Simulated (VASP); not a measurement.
# MoSe2 in VASP: further runs

The runs below take MoSe2 through single point, with LDA.

Program: VASP 6.6.1. These are calculated values, not measurements. Logs are shortened: lines on timing, memory, paths and dates and some standing lists are left out, and cuts for length are marked.

## Step 1: The structure

The cell holds a slab with vacuum, 6 atoms: a = 3.343 Å, b = 3.343 Å, c = 23.045 Å, α = 90.00°, β = 90.00°, γ = 120.00°.

## Step 2: Single point, LDA

INCAR

```
SYSTEM = MoSe2
PREC = Accurate
ENCUT = 520
EDIFF = 1E-6
ISMEAR = 1
SIGMA = 0.2
LREAL = .False.
LASPH = .True.
NELM = 100
ALGO = Normal
ISIF = 2
LWAVE = .False.
LCHARG = .True.
GGA = CA
LELF = .True.
LVHAR = .True.
NBANDS = 35
```

KPOINTS

```
regular mesh
0
Gamma
  8 8 1
  0 0 0
```

POSCAR

```
MoSe2
1.0
    3.3430574357      0.0000000000      0.0000000000
   -1.6715282145      2.8951727405      0.0000000000
    0.0000000000      0.0000000000     23.0454260345
Mo Se
2 4
Direct
    0.6666666667      0.3333333333      0.1480370000
    0.3333333333      0.6666666667      0.8519630000
    0.3333333333      0.6666666667      0.2202380000
    0.6666666667      0.3333333333      0.9242390000
    0.3333333333      0.6666666667      0.0757610000
    0.6666666667      0.3333333333      0.7797620000
```

Potentials or basis: VASP PAW LDA potentials, release 64 (Mo_sv, Se).

Launch:

```
> cat potpaw_LDA.64/Mo_sv/POTCAR potpaw_LDA.64/Se/POTCAR > POTCAR
> mpirun -np 1 vasp_std > vasp.out
```

OUTCAR:

```text
SYSTEM = MoSe2
   PREC = Accurate
   ENCUT = 520
   EDIFF = 1E-6
   ISMEAR = 1
   LREAL = .False.
   LASPH = .True.
   NELM = 100
   ISIF = 2
   GGA = CA

 ion  position               nearest neighbor table
   1  0.667  0.333  0.148-   3 2.55   3 2.55   3 2.55   5 2.55   5 2.55   5 2.55
   2  0.333  0.667  0.852-   6 2.55   6 2.55   6 2.55   4 2.55   4 2.55   4 2.55
   3  0.333  0.667  0.220-   1 2.55   1 2.55   1 2.55
   4  0.667  0.333  0.924-   2 2.55   2 2.55   2 2.55
   5  0.333  0.667  0.076-   1 2.55   1 2.55   1 2.55
   6  0.667  0.333  0.780-   2 2.55   2 2.55   2 2.55

  LATTYP: Found a hexagonal cell.
 ALAT       =     3.3430574357
 C/A-ratio  =     6.8935178284

  Lattice vectors:

 A1 = (   3.3430574357,   0.0000000000,   0.0000000000)
 A2 = (  -1.6715282145,   2.8951727405,   0.0000000000)
 A3 = (   0.0000000000,   0.0000000000,  23.0454260345)

Analysis of symmetry for initial positions (statically):
=====================================================================
 Subroutine PRICEL returns:
 Original cell was already a primitive cell.

 Routine SETGRP: Setting up the symmetry group for a
 hexagonal supercell.

 Subroutine GETGRP returns: Found 12 space group operations
 (whereof 12 operations were pure point group operations)
 out of a pool of 24 trial point group operations.

The static configuration has the point symmetry D_3d.

Analysis of symmetry for dynamics (positions and initial velocities):
=====================================================================
 Subroutine PRICEL returns:
 Original cell was already a primitive cell.

 Routine SETGRP: Setting up the symmetry group for a
 hexagonal supercell.

 Subroutine GETGRP returns: Found 12 space group operations
 (whereof 12 operations were pure point group operations)
 out of a pool of 24 trial point group operations.

The dynamic configuration has the point symmetry D_3d.

 Subroutine INISYM returns: Found 12 space group operations
 (whereof 12 operations are pure point group operations),
 and found     1 'primitive' translations

----------------------------------------------------------------------------------------

                                     Primitive cell
[... 83 lines left out ...]
   NELM   =    100;   NELMIN=  2; NELMDL= -5     # of ELM steps
   EDIFF  = 0.1E-05   stopping-criterion for ELM
   LREAL  =      F    real-space projection
   EDIFFG = 0.1E-04   stopping-criterion for IOM
   NSW    =      0    number of steps for IOM
   IBRION =     -1    ionic relax: 0-MD 1-quasi-New 2-CG
   NFREE  =      0    steps in history (QN), initial steepest desc. (CG)
   ISIF   =      2    stress and relaxation
   ISYM   =      2    0-nonsym 1-usesym 2-fastsym
   POTIM  = 0.5000    time-step for ionic-motion
   TEBEG  =    0.0;   TEEND  =   0.0 temperature during run
   PSTRESS=    0.0 pullay stress
   NELECT =      52.0000    total number of electrons
   NUPDOWN=      -1.0000    fix difference up-down
   EMIN   =  10.00;   EMAX   =-10.00  energy-range for DOS
   EFERMI =   0.00;   METHOD = LEGACY
   ISMEAR =     1;   SIGMA  =   0.20  broadening in eV -4-tet -1-fermi 0-gaus
   EFERMI_NEDOS =   21; number of points for ismear=-14 and -15
   IALGO  =     38    algorithm
   IMIX   =      4    mixing-type and parameters
     AMIX     =   0.40;   BMIX     =  1.00
     AMIX_MAG =   1.60;   BMIX_MAG =  1.00
  volume/ion in A,a.u.               =      37.18       250.87
  Fermi-wavevector in a.u.,A,eV,Ry     =   1.007569  1.904030 13.812579  1.015196
  Thomas-Fermi vector in A             =   2.140382
   LORBIT       =      0    0 simple, 1 ext, 2 COOP (PROOUT), +10 PAW based schemes
   GGA     = CA    functional components
   LHFCALC =     F    Hartree Fock is set to
   AEXX    =    0.0000 exact exchange contribution
   IVDW    =     0    specifies the selected vdW correction
   LEPSILON=     F    determine dielectric tensor
   LRPA    =     F    only Hartree local field effects (RPA)
 non-spin polarized calculation
 Methfessel and Paxton  Order N= 1 SIGMA  =   0.20
  energy-cutoff  :      520.00
  volume of cell :      223.05
 maximum number of plane-waves:      6025
 NGX is ok and might be reduce to    28
   NGX = 13   NGY = 13   NGZ = 85

 number of electron      52.0000000 magnetization

 Free energy of the ion-electron system (eV)
  ---------------------------------------------------
  ext. energy  EPLUGINS =         0.00000000
  ---------------------------------------------------
  free energy    TOTEN  =       -44.93298095 eV

  energy without entropy =      -44.93898659  energy(sigma->0) =      -44.93498283

 E-fermi :   0.8285     XC(G=0):  -6.5664

 val. band max:        0.6308689917   @ k =   0.1250   0.0000   0.0000
 cond. band min:       0.8426024406   @ k =   0.0000   0.0000   0.0000
 fundamental gap:      0.2117334490
 Fermi energy:         0.8284789762

 k-point     1 :       0.0000    0.0000    0.0000
  band No.  band energies     occupation
      1     -59.7935      2.00000
      2     -59.7935      2.00000
      3     -34.1215      2.00000
      4     -34.1215      2.00000
      5     -33.9630      2.00000
      6     -33.9630      2.00000
[... 369 lines left out ...]
     34       4.9046      0.00000
     35       6.7228      0.00000

------------------------ aborting loop because EDIFF is reached ----------------------------------------

  FORCE on cell =-STRESS in cart. coord.  units (eV):
  Direction    XX          YY          ZZ          XY          YZ          ZX
  --------------------------------------------------------------------------------------
  -------------------------------------------------------------------------------------
  Total       -6.0788009     -6.0788012     -4.7449727     -0.0000011      0.0000000      0.0000000
  in kB      -43.6641935    -43.6641958    -34.0832692     -0.0000076      0.0000000      0.0000000
  external PRESSURE =     -40.4705528 kB  Pullay stress =       0.0000000 kB

 VOLUME and BASIS-vectors are now :
 -----------------------------------------------------------------------------
  energy-cutoff  :      520.00
  volume of cell :      223.05
      direct lattice vectors                 reciprocal lattice vectors
     3.343057436  0.000000000  0.000000000     0.299127376  0.172701215  0.000000000
    -1.671528215  2.895172741  0.000000000     0.000000000  0.345402534  0.000000000
     0.000000000  0.000000000 23.045426035     0.000000000  0.000000000  0.043392559

 POSITION                                       TOTAL-FORCE (eV/Angst)
 -----------------------------------------------------------------------------------
      1.67153      0.96506      3.41158         0.000000      0.000000     -0.022894
      0.00000      1.93012     19.63385        -0.000000      0.000000      0.022894
      0.00000      1.93012      5.07548        -0.000000      0.000000     -0.642451
      1.67153      0.96506     21.29948        -0.000000     -0.000000     -0.558375
      0.00000      1.93012      1.74594        -0.000000      0.000000      0.558375
      1.67153      0.96506     17.96995        -0.000000      0.000000      0.642451
 -----------------------------------------------------------------------------------
    total drift:                                0.000000     -0.000000      0.000000

  FREE ENERGIE OF THE ION-ELECTRON SYSTEM (eV)
  ---------------------------------------------------
  free  energy   TOTEN  =       -44.9329809494 eV

  energy  without entropy=      -44.9389865947  energy(sigma->0) =      -44.93498283
```

stdout:

```text
POSCAR found type information on POSCAR MoSe
 POSCAR found :  2 types and       6 ions
 scaLAPACK will be used
 LDA part: xc-table for (Slater(with rela. corr.)+CA(PZ))
 , standard interpolation
 POSCAR, INCAR and KPOINTS ok, starting setup
 FFT: planning ... GRIDC
 FFT: planning ... GRID_SOFT
 FFT: planning ... GRID
 WAVECAR not read
 entering main loop
```

Run time: 1.7 min. Hardware: 1 thread of Intel Xeon Platinum 8488C (Sapphire Rapids), shared host; peak memory 0.31 GiB.

What came out:

```
Free energy            : -44.9330 eV
Largest force          : 0.642 eV/Å
Band gap on the k mesh : 1.36 eV, indirect (least direct gap 1.60 eV)
```

Forces in eV/Å, atoms in the order of the input:
```
Mo   0.000  0.000 -0.023
Mo   0.000  0.000  0.023
Se   0.000  0.000 -0.642
Se   0.000  0.000 -0.558
Se   0.000  0.000  0.558
Se   0.000  0.000  0.642
```

Levels at points of the mesh, in eV from the valence-band top:
```tsv
k point	band 24	band 25	band 26	band 27	band 28	band 29
(0.00, 0.00, 0.00)	-1.32	-0.46	0.00	2.62	2.62	2.64
(0.50, 0.00, 0.00)	-0.81	-0.81	-0.79	1.66	1.67	2.03
```

## Step 3: Single point, LDA

This run uses another cell than the first one, of 38.63 Å³/atom, 1.039 times its volume.

INCAR

```
PREC = Accurate ; ENCUT = 520
EDIFF = 1E-6 ; ISMEAR = 1
SIGMA = 0.175 ; LREAL = False
LASPH = True ; NELM = 100
ALGO = Normal ; ISIF = 2
LWAVE = False ; LCHARG = False
GGA = CA ; NBANDS = 35
```

KPOINTS

```
regular mesh
0
Gamma
  8 8 1
```

Changes to POSCAR since step 2:

```diff
@@ -2,5 +2,5 @@
 1.0
-    3.3430574357      0.0000000000      0.0000000000
-   -1.6715282145      2.8951727405      0.0000000000
-    0.0000000000      0.0000000000     23.0454260345
+    3.3861984189      0.0000000000      0.0000000000
+   -1.6930986996      2.9325339289      0.0000000000
+    0.0000000000      0.0000000000     23.3428191713
 Mo Se
```

Potentials or basis: VASP PAW LDA potentials, release 64 (Mo_sv, Se).

Launch:

```
> cat potpaw_LDA.64/Mo_sv/POTCAR potpaw_LDA.64/Se/POTCAR > POTCAR
> mpirun -np 1 vasp_std > vasp.out
```

OUTCAR:

```text
PREC = Accurate
   ENCUT = 520
   EDIFF = 1E-6
   ISMEAR = 1
   LREAL = False
   LASPH = True
   NELM = 100
   ISIF = 2
   GGA = CA

 ion  position               nearest neighbor table
   1  0.667  0.333  0.148-   3 2.58   3 2.58   3 2.58   5 2.58   5 2.58   5 2.58
   2  0.333  0.667  0.852-   6 2.58   6 2.58   6 2.58   4 2.58   4 2.58   4 2.58
   3  0.333  0.667  0.220-   1 2.58   1 2.58   1 2.58
   4  0.667  0.333  0.924-   2 2.58   2 2.58   2 2.58
   5  0.333  0.667  0.076-   1 2.58   1 2.58   1 2.58
   6  0.667  0.333  0.780-   2 2.58   2 2.58   2 2.58

  LATTYP: Found a hexagonal cell.
 ALAT       =     3.3861984189
 C/A-ratio  =     6.8935178284

  Lattice vectors:

 A1 = (   3.3861984189,   0.0000000000,   0.0000000000)
 A2 = (  -1.6930986996,   2.9325339289,   0.0000000000)
 A3 = (   0.0000000000,   0.0000000000,  23.3428191713)

Analysis of symmetry for initial positions (statically):
=====================================================================
 Subroutine PRICEL returns:
 Original cell was already a primitive cell.

 Routine SETGRP: Setting up the symmetry group for a
 hexagonal supercell.

 Subroutine GETGRP returns: Found 12 space group operations
 (whereof 12 operations were pure point group operations)
 out of a pool of 24 trial point group operations.

The static configuration has the point symmetry D_3d.

Analysis of symmetry for dynamics (positions and initial velocities):
=====================================================================
 Subroutine PRICEL returns:
 Original cell was already a primitive cell.

 Routine SETGRP: Setting up the symmetry group for a
 hexagonal supercell.

 Subroutine GETGRP returns: Found 12 space group operations
 (whereof 12 operations were pure point group operations)
 out of a pool of 24 trial point group operations.

The dynamic configuration has the point symmetry D_3d.

 Subroutine INISYM returns: Found 12 space group operations
 (whereof 12 operations are pure point group operations),
 and found     1 'primitive' translations

----------------------------------------------------------------------------------------

                                     Primitive cell

  volume of cell :     231.7975

  direct lattice vectors                    reciprocal lattice vectors
     3.386198419  0.000000000  0.000000000     0.295316422  0.170500960  0.000000000
    -1.693098700  2.932533929  0.000000000     0.000000000  0.341002022  0.000000000
     0.000000000  0.000000000 23.342819171     0.000000000  0.000000000  0.042839727

  length of vectors
     3.386198419  3.386198230 23.342819171     0.341002003  0.341002022  0.042839727

  position of ions in fractional coordinates (direct lattice)
     0.666666667  0.333333333  0.148037000
     0.333333333  0.666666667  0.851963000
     0.333333333  0.666666667  0.220238000
     0.666666667  0.333333333  0.924239000
     0.333333333  0.666666667  0.075761000
     0.666666667  0.333333333  0.779762000

  ion indices of the primitive-cell ions
   primitive index   ion index
                 1           1
[... 33 lines left out ...]
            Coordinates               Weight
  0.000000  0.000000  0.000000      1.000000
  0.125000  0.000000  0.000000      6.000000
  0.250000  0.000000  0.000000      6.000000
  0.375000  0.000000  0.000000      6.000000
  0.500000  0.000000  0.000000      3.000000
  0.125000  0.125000  0.000000      6.000000
  0.250000  0.125000  0.000000     12.000000
  0.375000  0.125000  0.000000     12.000000
  0.250000  0.250000  0.000000      6.000000
  0.375000  0.250000  0.000000      6.000000
   k-points           NKPTS =     10   k-points in BZ     NKDIM =     10   number of bands    NBANDS=     35
   number of dos      NEDOS =    301   number of ions     NIONS =      6
   total plane-waves  NPLWV = 141120
   dimension x,y,z NGX =    28 NGY =   28 NGZ =  180
   dimension x,y,z NGXF=    56 NGYF=   56 NGZF=  360
   ions per type =               2   4
   NGX,Y,Z   is equivalent  to a cutoff of  13.75, 13.75, 12.82 a.u.
   NGXF,Y,Z  is equivalent  to a cutoff of  27.49, 27.49, 25.64 a.u.
 SYSTEM =  unknown system
   PREC   = accura    normal or accurate (medium, high low for compatibility)
   ISTART =      0    job   : 0-new  1-cont  2-samecut
   ICHARG =      2    charge: 1-file 2-atom 10-const
   ISPIN  =      1    spin polarized calculation?
   LNONCOLLINEAR =      F non collinear calculations
   LSORBIT =      F    spin-orbit coupling
   LASPH  =      T    aspherical Exc in radial PAW
   ENCUT  =  520.0 eV  38.22 Ry    6.18 a.u.   6.30  6.30 43.40*2*pi/ulx,y,z
   NELM   =    100;   NELMIN=  2; NELMDL= -5     # of ELM steps
   EDIFF  = 0.1E-05   stopping-criterion for ELM
   LREAL  =      F    real-space projection
   EDIFFG = 0.1E-04   stopping-criterion for IOM
   NSW    =      0    number of steps for IOM
   IBRION =     -1    ionic relax: 0-MD 1-quasi-New 2-CG
   NFREE  =      0    steps in history (QN), initial steepest desc. (CG)
   ISIF   =      2    stress and relaxation
   ISYM   =      2    0-nonsym 1-usesym 2-fastsym
   POTIM  = 0.5000    time-step for ionic-motion
   TEBEG  =    0.0;   TEEND  =   0.0 temperature during run
   PSTRESS=    0.0 pullay stress
   NELECT =      52.0000    total number of electrons
   NUPDOWN=      -1.0000    fix difference up-down
   EMIN   =  10.00;   EMAX   =-10.00  energy-range for DOS
   EFERMI =   0.00;   METHOD = LEGACY
   ISMEAR =     1;   SIGMA  =   0.17  broadening in eV -4-tet -1-fermi 0-gaus
   EFERMI_NEDOS =   21; number of points for ismear=-14 and -15
   IALGO  =     38    algorithm
   IMIX   =      4    mixing-type and parameters
     AMIX     =   0.40;   BMIX     =  1.00
     AMIX_MAG =   1.60;   BMIX_MAG =  1.00
  volume/ion in A,a.u.               =      38.63       260.71
  Fermi-wavevector in a.u.,A,eV,Ry     =   0.994733  1.879772 13.462869  0.989493
  Thomas-Fermi vector in A             =   2.126704
   LORBIT       =      0    0 simple, 1 ext, 2 COOP (PROOUT), +10 PAW based schemes
   GGA     = CA    functional components
   LHFCALC =     F    Hartree Fock is set to
   AEXX    =    0.0000 exact exchange contribution
   IVDW    =     0    specifies the selected vdW correction
   LEPSILON=     F    determine dielectric tensor
   LRPA    =     F    only Hartree local field effects (RPA)
 non-spin polarized calculation
 Methfessel and Paxton  Order N= 1 SIGMA  =   0.17
  energy-cutoff  :      520.00
  volume of cell :      231.80
 maximum number of plane-waves:      6279
 NGX is ok and might be reduce to    28
   NGX = 13   NGY = 13   NGZ = 87

 number of electron      52.0000004 magnetization

 Free energy of the ion-electron system (eV)
  ---------------------------------------------------
  ext. energy  EPLUGINS =         0.00000000
  ---------------------------------------------------
  free energy    TOTEN  =       -44.65525628 eV

  energy without entropy =      -44.66055924  energy(sigma->0) =      -44.65702393

 E-fermi :   0.5693     XC(G=0):  -6.4468

 val. band max:        0.3896887750   @ k =   0.3750   0.2500   0.0000
 cond. band min:       0.5865313334   @ k =   0.0000   0.0000   0.0000
 fundamental gap:      0.1968425584
 Fermi energy:         0.5693455213

 k-point     1 :       0.0000    0.0000    0.0000
  band No.  band energies     occupation
      1     -60.0838      2.00000
      2     -60.0838      2.00000
      3     -34.3808      2.00000
      4     -34.3808      2.00000
      5     -34.2510      2.00000
      6     -34.2510      2.00000
[... 369 lines left out ...]
     34       4.4327      0.00000
     35       6.3734      0.00000

------------------------ aborting loop because EDIFF is reached ----------------------------------------

  FORCE on cell =-STRESS in cart. coord.  units (eV):
  Direction    XX          YY          ZZ          XY          YZ          ZX
  --------------------------------------------------------------------------------------
  -------------------------------------------------------------------------------------
  Total       -9.1108656     -9.1108661     -8.2947497     -0.0000016     -0.0000000     -0.0000000
  in kB      -62.9740272    -62.9740305    -57.3330587     -0.0000109     -0.0000000     -0.0000000
  external PRESSURE =     -61.0937055 kB  Pullay stress =       0.0000000 kB

 VOLUME and BASIS-vectors are now :
 -----------------------------------------------------------------------------
  energy-cutoff  :      520.00
  volume of cell :      231.80
      direct lattice vectors                 reciprocal lattice vectors
     3.386198419  0.000000000  0.000000000     0.295316422  0.170500960  0.000000000
    -1.693098700  2.932533929  0.000000000     0.000000000  0.341002022  0.000000000
     0.000000000  0.000000000 23.342819171     0.000000000  0.000000000  0.042839727

 POSITION                                       TOTAL-FORCE (eV/Angst)
 -----------------------------------------------------------------------------------
      1.69310      0.97751      3.45560         0.000000     -0.000000     -0.020239
      0.00000      1.95502     19.88722        -0.000000      0.000000      0.020239
      0.00000      1.95502      5.14098         0.000000     -0.000000     -1.158797
      1.69310      0.97751     21.57434        -0.000000      0.000000     -1.068446
      0.00000      1.95502      1.76848        -0.000000     -0.000000      1.068446
      1.69310      0.97751     18.20184        -0.000000      0.000000      1.158797
 -----------------------------------------------------------------------------------
    total drift:                                0.000000     -0.000000      0.000000

  FREE ENERGIE OF THE ION-ELECTRON SYSTEM (eV)
  ---------------------------------------------------
  free  energy   TOTEN  =       -44.6552562754 eV

  energy  without entropy=      -44.6605592420  energy(sigma->0) =      -44.65702393
```

Wall time 1.8 min (1 thread of Intel Xeon Platinum 8488C (Sapphire Rapids), shared host); peak memory 0.31 GiB.

Results:

```yaml
Free_energy: -44.6553 eV
Largest_force: 1.159 eV/Å
Band_gap_on_the_k_mesh: 1.31 eV, indirect (least direct gap 1.51 eV)
```

Forces in eV/Å, atoms in the order of the input:
```
Mo   0.000  0.000 -0.020
Mo   0.000  0.000  0.020
Se   0.000  0.000 -1.159
Se   0.000  0.000 -1.068
Se   0.000  0.000  1.068
Se   0.000  0.000  1.159
```
